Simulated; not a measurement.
# GaAs: stress in a strained cell

Aim: deform GaAs (equal xy, yz and zx engineering shear strains of +3 %) and compute stress, forces and field gradients with LAPW, PAW and all-electron datasets made for the crystal.

Computed with an electronic-structure code (DFT PBE, scalar-relativistic, unless a step's input says otherwise).

**1. The system as given**

Symmetry: F-43m, No. 216, cubic system. The conventional cell has a = 5.654 Å, b = 5.654 Å, c = 5.654 Å, α = 90.00°, β = 90.00°, γ = 90.00°. Ga (site symmetry -43m) is surrounded by 4 As at 2.45 Å. As (site symmetry -43m) has 4 Ga at 2.45 Å as nearest neighbours.

Coordinates:

```cif
data_structure
_symmetry_space_group_name_H-M 'P 1'
_symmetry_Int_Tables_number 1
_cell_length_a 3.9978
_cell_length_b 3.9978
_cell_length_c 3.9978
_cell_angle_alpha 60.000
_cell_angle_beta 60.000
_cell_angle_gamma 60.000
_cell_volume 45.18
loop_
_atom_site_label
_atom_site_type_symbol
_atom_site_fract_x
_atom_site_fract_y
_atom_site_fract_z
_atom_site_occupancy
Ga1 Ga 0.00000 0.00000 0.00000 1
As1 As 0.75000 0.75000 0.75000 1
```

Atoms are numbered in the order of the input: Ga1, As2.

**2. The deformed structure**

Space group F-43m before, R3m after.

**3. LAPW, all electrons**

input.yaml

```yaml
crystal:
  lattice:
    - [0.0848055, 2.86925275, 2.86925275]
    - [2.86925275, 0.0848055, 2.86925275]
    - [2.86925275, 2.86925275, 0.0848055]
  atoms:
    - { symbol: Ga, position: [0.0, 0.0, 0.0] }
    - { symbol: As, position: [0.75, 0.75, 0.75] }
kpoints:
  mp_grid: { grid: [11, 11, 11] }
  band_path:
    path:
      - [0.0, 0.0, 0.0]
      - [-0.5, -0.5, -0.5]
      - [-0.5, -0.2428775097, -0.7571224903]
      - [-0.2428775097, 0.2428775097, -0.5]
      - [0.0, 0.0, -0.5]
      - [0.0, 0.0, 0.0]
      - [0.0, 0.3714387548, -0.3714387548]
      - [-0.3714387548, 0.0, -0.6285612452]
      - [-0.5, 0.0, -0.5]
    npoints: 5
scf:
  occupations: { method: fermi_dirac, width: 0.05 }
hamiltonian:
  xc: pbe
  pseudopotentials: { kind: all_electron, lapw: { basis_error: 0.0005 } }
output:
  forces: true
  stress: true
  eigenvalues: true
```

Run with:

```console
$ dft run input.yaml --threads 1 --pin off --max-ram 3072MiB --backend cpu --events-out ev --progress --plain --runs-dir out
```

**4. PAW on the default files**

input.yaml

```yaml
crystal:
  lattice:
    - [0.0848055, 2.86925275, 2.86925275]
    - [2.86925275, 0.0848055, 2.86925275]
    - [2.86925275, 2.86925275, 0.0848055]
  atoms:
    - { symbol: Ga, position: [0.0, 0.0, 0.0] }
    - { symbol: As, position: [0.75, 0.75, 0.75] }
kpoints:
  mp_grid: { grid: [11, 11, 11] }
scf:
  occupations: { method: fermi_dirac, width: 0.05 }
hamiltonian:
  xc: pbe
  pseudopotentials: { kind: paw }
output:
  forces: true
  stress: true
  eigenvalues: true
  efg: { contact_densities: true }
```

**5. Datasets made for this crystal**

input.yaml: that of step 4 with these lines changed.

```diff
@@ -14,3 +14,3 @@
   xc: pbe
-  pseudopotentials: { kind: paw }
+  pseudopotentials: { kind: all_electron, datasets: crystal }
 output:
```

(Steps that only read results are left out.)

Q: Predict the outcome of this session. Wanted: pressure; largest shear or deviatoric stress.

**Answer**, as computed:

```
                                 quantity                                           value
                                 pressure  LAPW 3.58, PAW 3.58, crystal datasets 3.58 GPa
largest shear or deviatoric stress (LAPW)                                        2.20 GPa
```

In words: The largest part of the stress beyond the pressure is 2.20 GPa in size; the atoms are carried along and not relaxed. No run of the undeformed cell stands beside it, so the pressure holds what the given cell had before the change. PAW: stress within 0.01 GPa of LAPW, forces within 1 meV/Å. Crystal datasets: stress within 0.01 GPa of LAPW, forces within 1 meV/Å.

Cost: 3 timed runs behind this (inputs of 2 atoms) took 5.7 to 43 s of wall time each, on one thread of Intel Xeon 6975P-C (Granite Rapids). The hosts were shared with other jobs. The program was a development build.
